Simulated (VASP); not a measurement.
# BN (F-43m) in VASP: a series of runs, part 2 of 2

VASP 6.6.1.

## Step 3: Single point, PBE

The input, INCAR:

```
SYSTEM = BN
  ALGO = Normal
  EDIFF = 1E-7
  ENCUT = 520
  GGA = PE
  ISIF = 2
  ISMEAR = 0
  LASPH = .True.
  LCHARG = .False.
  LREAL = .False.
  LWAVE = .False.
  NBANDS = 11
  NELM = 60
  PREC = Accurate
  SIGMA = 0.01
```

The input, KPOINTS:

```
k-points
0
Gamma
  12 12 12
  0 0 0
```

The input, POSCAR:

```
BN
1.0
    0.0000000000      1.8123266323      1.8123266323
    1.8123266323      0.0000000000      1.8123266323
    1.8123266323      1.8123266323      0.0000000000
B N
1 1
Direct
    0.0000000000      0.0000000000      0.0000000000
    0.7500000000      0.7500000000      0.7500000000
```

Potentials or basis: VASP PAW PBE potentials, release 64 (B, N).

Launch:

```bash
> cat potpaw_PBE.64/B/POTCAR potpaw_PBE.64/N/POTCAR > POTCAR
> mpirun -np 1 vasp_std > vasp.out
```

OUTCAR:

```text
SYSTEM = BN
   EDIFF = 1E-7
   ENCUT = 520
   GGA = PE
   ISIF = 2
   ISMEAR = 0
   LASPH = .True.
   LREAL = .False.
   NELM = 60
   PREC = Accurate

 ion  position               nearest neighbor table
   1  0.000  0.000  0.000-   2 1.57   2 1.57   2 1.57   2 1.57
   2  0.750  0.750  0.750-   1 1.57   1 1.57   1 1.57   1 1.57

  LATTYP: Found a face centered cubic cell.
 ALAT       =     3.6246532646

  Lattice vectors:

 A1 = (   0.0000000000,   1.8123266323,   1.8123266323)
 A2 = (   1.8123266323,   0.0000000000,   1.8123266323)
 A3 = (   1.8123266323,   1.8123266323,   0.0000000000)
[... 512 lines left out ...]
      7      19.4875      0.00000
      8      22.8914      0.00000
      9      28.2603      0.00000
     10      32.5569      0.00000
     11      33.8251      0.00000

 [... further k-points ...]
[... 5 lines left out ...]
  --------------------------------------------------------------------------------------
  -------------------------------------------------------------------------------------
  Total        0.0184335      0.0184335      0.0184335      0.0000000     -0.0000000      0.0000000
  in kB        2.4807283      2.4807283      2.4807283      0.0000000     -0.0000000      0.0000000
  external PRESSURE =       2.4807283 kB  Pullay stress =       0.0000000 kB

 VOLUME and BASIS-vectors are now :
 -----------------------------------------------------------------------------
  energy-cutoff  :      520.00
  volume of cell :       11.91
      direct lattice vectors                 reciprocal lattice vectors
     0.000000000  1.812326632  1.812326632    -0.275888458  0.275888458  0.275888458
     1.812326632  0.000000000  1.812326632     0.275888458 -0.275888458  0.275888458
     1.812326632  1.812326632  0.000000000     0.275888458  0.275888458 -0.275888458

 POSITION                                       TOTAL-FORCE (eV/Angst)
 -----------------------------------------------------------------------------------
      0.00000      0.00000      0.00000        -0.000000      0.000000      0.000000
      2.71849      2.71849      2.71849         0.000000     -0.000000     -0.000000
 -----------------------------------------------------------------------------------
    total drift:                               -0.000000     -0.000000     -0.000000

  FREE ENERGIE OF THE ION-ELECTRON SYSTEM (eV)
  ---------------------------------------------------
  free  energy   TOTEN  =       -17.4510120729 eV

  energy  without entropy=      -17.4510120729  energy(sigma->0) =      -17.45101207
```

stdout:

```text
POSCAR found type information on POSCAR B N
 POSCAR found :  2 types and       2 ions
 scaLAPACK will be used
 LDA part: xc-table for (Slater+PW92), standard interpolation
 POSCAR, INCAR and KPOINTS ok, starting setup
 FFT: planning ... GRIDC
 FFT: planning ... GRID_SOFT
 FFT: planning ... GRID
 WAVECAR not read
 entering main loop
```

Run time: 8 s. Hardware: 1 thread of Intel Xeon Platinum 8259CL at 2.50GHz (Skylake/Cascade Lake), shared host; peak memory 0.12 GiB.

What came out:

- Free energy: -17.4510 eV
- Pressure: 0.2 GPa
- Band gap on the k mesh: 4.45 eV, indirect (least direct gap 8.78 eV)

Levels at points of the mesh, in eV from the valence-band top:
```tsv
k point	band 2	band 3	band 4	band 5	band 6	band 7
(0.00, 0.00, 0.00)	0.00	0.00	0.00	8.78	8.78	8.78
(0.50, 0.00, 0.00)	-10.62	-1.93	-1.93	10.04	10.66	10.66
(0.50, 0.50, 0.00)	-8.86	-4.86	-4.86	4.45	9.19	17.80
```

## Step 4: Relaxation of cell and atoms, PBE

This run uses another cell than the first one, of 5.91 Å³/atom, 0.992 times its volume.

The input, INCAR:

```
SYSTEM = BN
ALGO = Normal
EDIFF = 1E-7
EDIFFG = -0.005
ENCUT = 600
GGA = PE
IBRION = 2
ISIF = 3
ISMEAR = 0
LASPH = .True.
LCHARG = .False.
LREAL = .False.
LWAVE = .False.
NELM = 100
NSW = 100
PREC = Accurate
SIGMA = 0.02
```

KPOINTS is that of step 3.

The input, POSCAR:

```
BN
1.0
    0.0000000000      1.8075000000      1.8075000000
    1.8075000000      0.0000000000      1.8075000000
    1.8075000000      1.8075000000      0.0000000000
B N
1 1
Direct
    0.0000000000      0.0000000000      0.0000000000
    0.7500000000      0.7500000000      0.7500000000
```

Launch:

```bash
> cat potpaw_PBE.64/B/POTCAR potpaw_PBE.64/N/POTCAR > POTCAR
> mpirun -np 1 vasp_std > vasp.out
```

It took 13 s on 1 thread of Intel Xeon Platinum 8259CL at 2.50GHz (Skylake/Cascade Lake), shared host; peak memory 0.12 GiB.

The run converged. Its results:

```yaml
Free_energy: -17.4543 eV
Relaxed_volume: 5.95 Å³/atom
Relaxed_cell: a = 2.563 Å, b = 2.563 Å, c = 2.563 Å, α = 60.00°, β = 60.00°, γ = 60.00°
Space_group_after_relaxing_to_0.05_Å: F-43m (No. 216)
Energy_gained_by_relaxing: 0.4 meV/atom
Ionic_steps: 3
Pressure_after_relaxing: 0.0 GPa
Band_gap_on_the_k_mesh: 4.45 eV, indirect (least direct gap 8.78 eV)
```

Step by step:
```
step  energy change (eV)  largest force (eV/Å)  pressure (GPa)  volume (Å³)
   1              0.0000                0.0000            3.01        11.81
   2              0.0000                0.0000           -2.96        12.00
   3             -0.0009                0.0000            0.01        11.90
```

Final structure:
```xyz
2
Lattice="0.0000 1.8123 1.8123 1.8123 0.0000 1.8123 1.8123 1.8123 0.0000" Properties=species:S:1:pos:R:3 pbc="T T T"
B     0.0000    0.0000    0.0000
N     2.7184    2.7184    2.7184
```

Levels at points of the mesh, in eV from the valence-band top:
| k point | band 1 | band 2 | band 3 | band 4 | band 5 | band 6 | band 7 | band 8 |
| --- | --- | --- | --- | --- | --- | --- | --- | --- |
| (0.00, 0.00, 0.00) | -20.14 | 0.00 | 0.00 | 0.00 | 8.78 | 8.78 | 8.78 | 10.22 |
| (0.50, 0.00, 0.00) | -15.96 | -10.62 | -1.93 | -1.93 | 10.04 | 10.66 | 10.66 | 15.18 |
| (0.50, 0.50, 0.00) | -14.61 | -8.86 | -4.86 | -4.86 | 4.45 | 9.19 | 17.80 | 17.80 |

## Step 5: Summary

```csv
task,cell,cutoff (eV),smearing,gap on the mesh (eV),pressure (GPa)
single point,"a = 2.563 Å, angles 60.0°, 2 atoms",520,gaussian 0.02 eV,4.45,0.2
single point,"a = 2.563 Å, angles 60.0°, 2 atoms",520,gaussian 0.01 eV,4.45,0.2
relaxation of cell and atoms,"relaxed from a = 2.556 Å, angles 60.0°, 2 atoms",600,gaussian 0.02 eV,4.45,0.0
```

Alike in all rows: level PBE; potentials or basis VASP PAW PBE potentials, release 64 (B, N); no spin polarisation; k mesh 12 × 12 × 12.

Total energies depend on the potentials used, so only differences within one code and one set of settings carry meaning.

## Step 6: Comparison with measurements

Step 2. Against the measured gap of BN, 6.4 eV (indirect; 300 K; a printed reference work, monograph), the calculated 4.45 eV is off by -1.95 eV. The value is that of PBE on a finite k mesh, which can miss the band edges, without temperature or zero-point motion. Semilocal functionals fall short of measured gaps as a rule.

Step 3. Against the measured gap of BN, 6.4 eV (indirect; 300 K; a printed reference work, monograph), the calculated 4.45 eV is off by -1.95 eV. The value is that of PBE on a finite k mesh, which can miss the band edges, without temperature or zero-point motion. Semilocal functionals fall short of measured gaps as a rule.
